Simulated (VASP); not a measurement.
**VASP 6.6.1, r²SCAN single-point calculation, ZnCdS2 (database structure)**

INCAR

```
ALGO = Normal
IBRION = -1
SIGMA = 0.01
NBANDS = 26
LREAL = .FALSE.
EDIFF = 1E-7
LASPH = .TRUE.
PREC = Accurate
ENCUT = 520
METAGGA = R2SCAN
NSW = 0
NELM = 120
ISIF = 2
LWAVE = .FALSE.
LCHARG = .FALSE.
ISMEAR = 0
```

KPOINTS

```
KPOINTS created by Atomic Simulation Environment
0
Gamma
6 6 4
0 0 0
```

KPOINTS_OPT

```
special points
6
Reciprocal
0.0000000000 0.0000000000 0.0000000000 1
0.0000000000 0.5000000000 0.0000000000 1
0.5000000000 0.5000000000 0.0000000000 1
0.0000000000 0.0000000000 0.5000000000 1
0.0000000000 0.5000000000 0.5000000000 1
0.5000000000 0.5000000000 0.5000000000 1
```

POSCAR

```
Zn Cd S
 1.0000000000000000
     3.9570878725964937    0.0000000000000000   -0.0000000000000000
     0.0000000000000000    3.9570878725964937    0.0000000000000000
    -0.0000000000000000    0.0000000000000000    5.7008858472882045
 Zn  Cd  S
   1   1   2
Cartesian
  0.0000000000000000  0.0000000000000000  2.8504429236441027
  1.9785439362982469  1.9785439362982469  0.0000000000000000
  1.9785439362982469  0.0000000000000000  1.5732352372504232
  0.0000000000000000  1.9785439362982469  4.1276506100377821
```

VASP ran with the recommended PBE PAW datasets (36 valence electrons in the cell).

Command

```
mpirun -np 1 vasp_std
```

OSZICAR

```
N       E                     dE             d eps       ncg     rms          rms(c)
DAV:   1     0.227616137901E+03    0.22762E+03   -0.17552E+04  1560   0.150E+03
DAV:   2    -0.342626113819E+02   -0.26188E+03   -0.25043E+03  1640   0.352E+02
DAV:   3    -0.563472493026E+02   -0.22085E+02   -0.21897E+02  1868   0.105E+02
DAV:   4    -0.567598067191E+02   -0.41256E+00   -0.41179E+00  1778   0.141E+01
DAV:   5    -0.567655330996E+02   -0.57264E-02   -0.57257E-02  1870   0.165E+00    0.105E+01
DAV:   6    -0.484705475420E+02    0.82950E+01   -0.50989E+00  1674   0.405E+01    0.108E+01
DAV:   7    -0.484371829934E+02    0.33365E-01   -0.11172E+00  1704   0.101E+01    0.721E+00
DAV:   8    -0.484697698693E+02   -0.32587E-01   -0.12016E-01  1716   0.371E+00    0.157E+00
DAV:   9    -0.484754320133E+02   -0.56621E-02   -0.17509E-02  1870   0.122E+00    0.290E-01
DAV:  10    -0.484753048178E+02    0.12720E-03   -0.26660E-03  1826   0.651E-01    0.120E-01
DAV:  11    -0.484754384417E+02   -0.13362E-03   -0.64645E-04  1620   0.181E-01    0.841E-02
DAV:  12    -0.484754984071E+02   -0.59965E-04   -0.21313E-04  1708   0.217E-01    0.509E-02
DAV:  13    -0.484754984010E+02    0.60418E-08   -0.66784E-05  1692   0.126E-01    0.921E-03
DAV:  14    -0.484755002182E+02   -0.18172E-05   -0.43815E-06  1806   0.156E-02    0.520E-03
DAV:  15    -0.484755003501E+02   -0.13192E-06   -0.11024E-07  1226   0.383E-03    0.265E-03
DAV:  16    -0.484755014886E+02   -0.11385E-05   -0.46412E-08   880   0.263E-03    0.536E-04
DAV:  17    -0.484755015567E+02   -0.68090E-07   -0.26253E-08   862   0.111E-03
   1 F= -.48475502E+02 E0= -.48475502E+02  d E =-.108185E-14
       N       E                     dE             ncg
DAV:   1     0.262846271992E+04   -0.46108E+04      312
DAV:   2     0.107377337159E+04   -0.15547E+04      336
DAV:   3     0.947613476293E+03   -0.12616E+03      358
DAV:   4     0.945367336721E+03   -0.22461E+01      362
DAV:   5     0.945336735759E+03   -0.30601E-01      362
DAV:   6     0.945336033185E+03   -0.70257E-03      372
DAV:   7     0.945336013632E+03   -0.19552E-04      372
DAV:   8     0.945336013012E+03   -0.62041E-06      382
DAV:   9     0.945336012995E+03   -0.17226E-07      234
```

From OUTCAR

```
k-points           NKPTS =     30   k-points in BZ     NKDIM =     30   number of bands    NBANDS=     26

   NELECT =      36.0000    total number of electrons

   dimension x,y,z NGX =    30 NGY =   30 NGZ =   42
   dimension x,y,z NGXF=    60 NGYF=   60 NGZF=   84

  energy-cutoff  :      520.00
  volume of cell :       89.27
      direct lattice vectors                 reciprocal lattice vectors
     3.957087873  0.000000000  0.000000000     0.252711093  0.000000000  0.000000000
     0.000000000  3.957087873  0.000000000     0.000000000  0.252711093  0.000000000
     0.000000000  0.000000000  5.700885847     0.000000000  0.000000000  0.175411335

 k-points in reciprocal lattice and weights: KPOINTS created by Atomic Simulation Env
   0.00000000  0.00000000  0.00000000       0.007
   0.16666667  0.00000000  0.00000000       0.028
   0.33333333  0.00000000  0.00000000       0.028
   0.50000000  0.00000000  0.00000000       0.014
   0.16666667  0.16666667  0.00000000       0.028
   0.33333333  0.16666667  0.00000000       0.056
   0.50000000  0.16666667  0.00000000       0.028
   0.33333333  0.33333333  0.00000000       0.028
   ...

 E-fermi :   1.4696

 k-point     1 :       0.0000    0.0000    0.0000
  band No.  band energies     occupation
      1     -11.8482      2.00000
      2     -10.9252      2.00000
      3      -6.4465      2.00000
      4      -6.4465      2.00000
      5      -6.3185      2.00000
      6      -6.2609      2.00000
      7      -6.0752      2.00000
      8      -4.8551      2.00000
      9      -4.8551      2.00000
     10      -4.7471      2.00000
     11      -4.5585      2.00000
     12      -4.4780      2.00000
     13      -2.9470      2.00000
     14      -0.7107      2.00000
     15      -0.7107      2.00000
     16       1.2513      2.00000
     17       1.4196      2.00000
     18       1.4196      2.00000
     19       3.3521      0.00000
     20       5.3271      0.00000
     21       6.0187      0.00000
     22       8.4299      0.00000
     23       8.4306      0.00000
     24       8.4306      0.00000
     25      11.7016      0.00000
     26      13.4428      0.00000

 k-point     2 :       0.1667    0.0000    0.0000
  band No.  band energies     occupation
      1     -11.7394      2.00000
      2     -10.9311      2.00000
      3      -6.4675      2.00000
      4      -6.4379      2.00000
      5      -6.2598      2.00000
      6      -6.2038      2.00000
      7      -6.0999      2.00000
      8      -4.8764      2.00000
      9      -4.8548      2.00000
     10      -4.6935      2.00000
     11      -4.4976      2.00000
     12      -4.4856      2.00000
     13      -2.9244      2.00000
     14      -1.2538      2.00000
     15      -0.5340      2.00000
     16       0.3305      2.00000
     17       0.9905      2.00000
     18       1.3413      2.00000
     19       4.3009      0.00000
     20       5.6840      0.00000
     21       6.7671      0.00000
     22       8.0814      0.00000
     23       8.6321      0.00000
     24       8.8236      0.00000
     25      11.2962      0.00000
     26      12.0661      0.00000

 k-point     3 :       0.3333    0.0000    0.0000
  band No.  band energies     occupation
      1     -11.4691      2.00000
      2     -10.9869      2.00000
      3      -6.4492      2.00000
      4      -6.4201      2.00000
      5      -6.2058      2.00000
      6      -6.1490      2.00000
      7      -6.0766      2.00000
      8      -4.8749      2.00000
      9      -4.8544      2.00000
     10      -4.5894      2.00000
     11      -4.5348      2.00000
     12      -4.4413      2.00000
     13      -2.9061      2.00000
     14      -1.5896      2.00000
     15      -1.1656      2.00000
     16      -0.0850      2.00000
     17       0.1399      2.00000
     18       1.0845      2.00000
     19       5.4973      0.00000
     20       6.2000      0.00000
     21       7.6248      0.00000
     22       8.1907      0.00000
     23       9.0290      0.00000
     24       9.0906      0.00000
     25      10.5012      0.00000
     26      10.7778      0.00000

 k-point     4 :       0.5000    0.0000    0.0000
  band No.  band energies     occupation
      1     -11.2213      2.00000
      2     -11.1224      2.00000
      3      -6.4107      2.00000
      4      -6.4080      2.00000
      5      -6.2116      2.00000
      6      -6.1734      2.00000
      7      -6.0055      2.00000
      8      -4.8544      2.00000
      9      -4.8135      2.00000
     10      -4.6011      2.00000
     11      -4.5525      2.00000
     12      -4.5155      2.00000
     13      -2.6061      2.00000
     14      -2.1107      2.00000
     15      -1.1483      2.00000
     16      -0.7053      2.00000
     17       0.3061      2.00000
     18       0.7870      2.00000
     19       6.1495      0.00000
     20       6.5575      0.00000
     21       7.7710      0.00000
     22       8.0108      0.00000
     23       8.9247      0.00000
     24       9.3936      0.00000
     25       9.5821      0.00000
     26      10.1769      0.00000

 k-point     5 :       0.1667    0.1667    0.0000
  band No.  band energies     occupation
      1     -11.6363      2.00000
      2     -10.9294      2.00000
      3      -6.4592      2.00000
      4      -6.4287      2.00000
      5      -6.2054      2.00000
      6      -6.1761      2.00000
      7      -6.1219      2.00000
      8      -4.8661      2.00000
      9      -4.8570      2.00000
     10      -4.6565      2.00000
     11      -4.5226      2.00000
     12      -4.4354      2.00000
     13      -2.8943      2.00000
     14      -1.1020      2.00000
     15      -1.0658      2.00000
     16      -0.0357      2.00000
     17       0.7498      2.00000
     18       0.8568      2.00000
     19       4.9780      0.00000
     20       6.4822      0.00000
     21       7.0673      0.00000
     22       7.2637      0.00000
     23       9.2792      0.00000
     24       9.4323      0.00000
     25      10.6208      0.00000
     26      10.6808      0.00000

 k-point     6 :       0.3333    0.1667    0.0000
  band No.  band energies     occupation
      1     -11.3837      2.00000
      2     -10.9638      2.00000
      3      -6.4212      2.00000
      4      -6.3890      2.00000
      5      -6.2092      2.00000
      6      -6.1394      2.00000
      7      -6.0626      2.00000
      8      -4.8520      2.00000
      9      -4.8317      2.00000
     10      -4.5808      2.00000
     11      -4.5673      2.00000
     12      -4.4076      2.00000
     13      -2.8759      2.00000
     14      -1.4826      2.00000
     15      -1.2436      2.00000
     16      -0.6252      2.00000
     17       0.0910      2.00000
     18       0.5044      2.00000
     19       5.8452      0.00000
     20       6.6345      0.00000
     21       7.2372      0.00000
     22       7.6808      0.00000
     23       9.1962      0.00000
     24       9.4643      0.00000
     25      10.0968      0.00000
     26      10.9579      0.00000

 k-point     7 :       0.5000    0.1667    0.0000
  band No.  band energies     occupation
      1     -11.1553      2.00000
      2     -11.0781      2.00000
      3      -6.3796      2.00000
      4      -6.3533      2.00000
      5      -6.2548      2.00000
      6      -6.1391      2.00000
      7      -6.0002      2.00000
      8      -4.8409      2.00000
      9      -4.7590      2.00000
     10      -4.6500      2.00000
     11      -4.5101      2.00000
     12      -4.5082      2.00000
     13      -2.6579      2.00000
     14      -2.0986      2.00000
     15      -1.0690      2.00000
     16      -0.6637      2.00000
     17      -0.2608      2.00000
     18       0.2701      2.00000
     19       6.4239      0.00000
     20       6.6287      0.00000
     21       7.0604      0.00000
     22       7.6066      0.00000
     23       8.6792      0.00000
     24       9.0126      0.00000
     25      10.5430      0.00000
     26      11.8297      0.00000

 k-point     8 :       0.3333    0.3333    0.0000
  band No.  band energies     occupation
      1     -11.1838      2.00000
      2     -10.9384      2.00000
      3      -6.3577      2.00000
      4      -6.3036      2.00000
      5      -6.2673      2.00000
      6      -6.0602      2.00000
      7      -6.0487      2.00000
      8      -4.8088      2.00000
      9      -4.7623      2.00000
     10      -4.6311      2.00000
     11      -4.5316      2.00000
     12      -4.3825      2.00000
     13      -2.9550      2.00000
     14      -1.8219      2.00000
     15      -1.1298      2.00000
     16      -0.9995      2.00000
     17      -0.2469      2.00000
     18      -0.1124      2.00000
     19       5.5545      0.00000
     20       6.1537      0.00000
     21       6.4766      0.00000
     22       7.3010      0.00000
     23      10.3334      0.00000
     24      10.3377      0.00000
     25      11.0698      0.00000
     26      11.4285      0.00000

 ...

  Total        0.0971652      0.0971652      0.1511868      0.0000000      0.0000000      0.0000000
  in kB        1.7439242      1.7439242      2.7135049      0.0000000      0.0000000      0.0000000
  external PRESSURE =       2.0671178 kB  Pullay stress =       0.0000000 kB

 POSITION                                       TOTAL-FORCE (eV/Angst)
 -----------------------------------------------------------------------------------
      0.00000      0.00000      2.85044         0.000000     -0.000000      0.000000
      1.97854      1.97854      0.00000         0.000000      0.000000      0.000000
      1.97854      0.00000      1.57324         0.000000     -0.000000      0.031819
      0.00000      1.97854      4.12765         0.000000     -0.000000     -0.031819
 -----------------------------------------------------------------------------------
    total drift:                                0.000000      0.000000      0.000000

  FREE ENERGIE OF THE ION-ELECTRON SYSTEM (eV)
  ---------------------------------------------------
  free  energy   TOTEN  =       -48.4755015567 eV

  energy  without entropy=      -48.4755015567  energy(sigma->0) =      -48.47550156
```

```yaml
gap_between_bands_v_and_c: 1.93 eV
least_direct_gap: 1.93 eV
pressure: 0.2 GPa
largest_force: 0.03 eV/Å
```

Band v is the last that the valence electrons fill when counted band by band, and c is the next.

The run took about 3.3 min on one core of a shared host (Intel Xeon Platinum 8488C) and held 0.25 GiB at most.
